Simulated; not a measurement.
Debugging a frozen displacement of one atom of LaTiO3, space group Pm-3m (the Python package of the program (0.2.0)).

The script, `latio3.py`:
```python
import dft as az
import numpy as np


def main() -> None:
    crystal = (
        az.Lattice.of((3.92, 0.0, 0.0), (0.0, 3.92, 0.0), (0.0, 0.0, 3.92))
        .atom("La", (0.0, 0.0, 0.0))
        .atom("Ti", (0.5, 0.5, 0.5))
        .atom("O", (0.5, 0.5, 0.0))
        .atom("O", (0.0, 0.5, 0.5))
        .atom("O", (0.5, 0.0, 0.5))
    )

    inverse = np.linalg.inv(np.array(crystal.lattice.vectors))
    home = np.array(crystal.sites[0].position)
    values = np.linspace(-0.02, 0.02, 5)
    energies, pulls = [], []
    for shift in values:
        moved = crystal.move(0, to=home + shift * inverse[2])
        job = (
            moved.calculation()
            .functional(az.Functional.PBESOL, dispersion="d3bjatm")
            .basis(120)
            .kpoints(6, 6, 6)
            .occupations("fermi_dirac", width=0.1)
            .scf(max_iterations=55)
            .forces()
        )
        r = job.run().report
        energies.append(r["free_energy_ev"])
        pulls.append(r["forces_ev_ang"][0][2])

    print("shift (A)   dE (eV)   force along z (eV/A)")
    for shift, e, f in zip(values, energies, pulls):
        print(f"{shift:8.3f} {e - energies[2]:10.5f} {f:12.4f}")
    print(f"stiffness from energies {2 * np.polyfit(values, energies, 2)[0]:.3f}, from forces {-np.polyfit(values, pulls, 1)[0]:.3f} eV/A^2")


if __name__ == "__main__":
    main()
```

```console
$ python latio3.py
DeckWarning: basis.ecutwfc = 120 eV is below the records' recommended 420 eV, and the density's cutoff is lower with it unless basis.ecutrho_ratio is high enough to keep the records' density cutoff: compare with a run at a higher cutoff
shift (A)   dE (eV)   force along z (eV/A)
  -0.020    0.00312       0.3120
  -0.010    0.00078       0.1562
   0.000    0.00000      -0.0000
   0.010    0.00078      -0.1562
   0.020    0.00312      -0.3120
stiffness from energies 15.611, from forces 15.604 eV/A^2
```
(Warnings from the package without file and line.)

No error stopped it. What is wrong with the input all the same?

The fault: the plane-wave cutoff is far below what the potentials need. The correction:

```diff
--- before
+++ after
@@ -23,3 +23,3 @@
             .functional(az.Functional.PBESOL, dispersion="d3bjatm")
-            .basis(120)
+            .basis(19 * az.Ha)
             .kpoints(6, 6, 6)
```

With that change:

```console
$ python latio3.py
shift (A)   dE (eV)   force along z (eV/A)
  -0.020    0.00027       0.0274
  -0.010    0.00007       0.0137
   0.000    0.00000      -0.0000
   0.010    0.00007      -0.0137
   0.020    0.00027      -0.0274
stiffness from energies 1.367, from forces 1.368 eV/A^2
```

Reading the output:
- The cell holds an odd number of electrons and is run without spin, so a magnetic state may lie lower.
- Dispersion corrections can be off by several per cent in the lattices of metals, and by several GPa in the pressure at a fixed cell.
- The mesh is modest for a metal, so energies can be off by several to tens of meV an atom and pressures by half a GPa or more; differences at equal mesh fare better.
- In a metal a curvature from energy changes of a few meV or less hangs on mesh and smearing, in size and even in sign.
- The structure is a deposited one; some such entries were measured under pressure or heat, so a shift against it needn't be the functional's error alone.
- All periodic images of the atom move with it, so the curvature is one diagonal element of the zone-centre force constants and no normal mode; a positive value doesn't exclude soft modes in which several atoms move.
- Finished in 34 s on 1 thread of Arm Neoverse V2 (shared host), peak memory 0.46 GiB.
